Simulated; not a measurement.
La3In:

```xyz
4
Lattice="5.1100 0.0000 0.0000 0.0000 5.1100 0.0000 0.0000 0.0000 5.1100" Properties=species:S:1:pos:R:3 pbc="T T T"
La    2.5550    2.5550    0.0000
La    2.5550    0.0000    2.5550
La    0.0000    2.5550    2.5550
In    0.0000    0.0000    0.0000
```

| Quantity | Value |
| --- | --- |
| Program | unnamed code |
| Task | single point |
| Functional | PBEsol |
| Potentials or basis | built-in PAW |
| Cutoff | 420 eV (not typed: the program's choice for these potentials) |
| k mesh | 5 × 5 × 5 |
| Occupations | fermi-dirac, width 0.05 eV |
| Spin | no spin polarisation |

On this cell: pressure -3.1 GPa; largest force zero by symmetry; band gap on the k mesh none (metal or under the smearing width).

The same run follows on a disturbed copy (atoms moved at random, drawn with an rms of 0.05 Å):

```
La In
1.0
     5.11000    0.00000    0.00000
     0.00000    5.11000    0.00000
     0.00000    0.00000    5.11000
La In
3 1
Direct
  0.49330 0.48952 0.99673
  0.50671 0.00697 0.49005
  0.00548 0.49609 0.50516
  0.99551 0.99143 0.00673
```

Problem. What does the disturbed cell give?

Solution. The energy (extrapolated to zero smearing) moves by +3.5 meV/atom; pressure -3.1 GPa; largest force 0.241 eV/Å; band gap on the k mesh none (metal or under the smearing width).

Forces in eV/Å, atoms in the order of the input:
```
La   0.042  0.101  0.040
La  -0.001 -0.236  0.049
La  -0.103  0.082  0.006
In   0.062  0.053 -0.095
```

Stress tensor (GPa, compression positive):
```
-3.11 -0.01 -0.06
-0.01 -3.18  0.01
-0.06  0.01 -3.10
```

Caveats: the PAW data sets come from PBE, with cores solved anew for the run's functional, which leaves a small shift of forces and pressure.

Run times: of two timed runs behind this (PBEsol single point; inputs of 4 atoms), the shorter took 2.1 s of wall time and the longer 15 s, on one thread of Intel Xeon at 2.3 GHz. Launch command: `dft run input.yaml --threads 1 --pin off --max-ram 3584MiB --backend cpu --events-out ev --progress --plain --runs-dir out`. The hosts were shared, and the program was a development build.
